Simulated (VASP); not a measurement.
AlAs:

```xyz
2
Lattice="0.0000 2.8304 2.8304 2.8304 0.0000 2.8304 2.8304 2.8304 0.0000" Properties=species:S:1:pos:R:3 pbc="T T T"
As    4.2456    4.2456    4.2456
Al    0.0000    0.0000    0.0000
```

A sound run:

* Program: VASP 6.6.1
* Task: dielectric tensor
* Functional: PBE
* Potentials or basis: VASP PAW PBE potentials, release 64 (As, Al)
* Cutoff: 800 eV
* k mesh: 14 × 14 × 14
* Occupations: gaussian, width 0.01 eV
* Spin: no spin polarisation

It gives band gap on the k mesh 1.44 eV, indirect (least direct gap 2.06 eV).

What do these careless settings give instead: cutoff 600 eV in place of 800 eV; k mesh 5 × 5 × 5 in place of 14 × 14 × 14?

Band gap on the k mesh 1.64 eV, indirect (least direct gap 2.06 eV). The run converged, but these numbers show the error of the settings and aren't properties of the crystal.

Of two timed runs behind this (inputs of 2 atoms), the shorter took 32 s of wall time and the longer 10 min, on one MPI rank of Intel Xeon 6975P-C (Granite Rapids). Launch command: `mpirun -np 1 vasp_std > vasp.out`. The hosts were shared, so the times are rough.
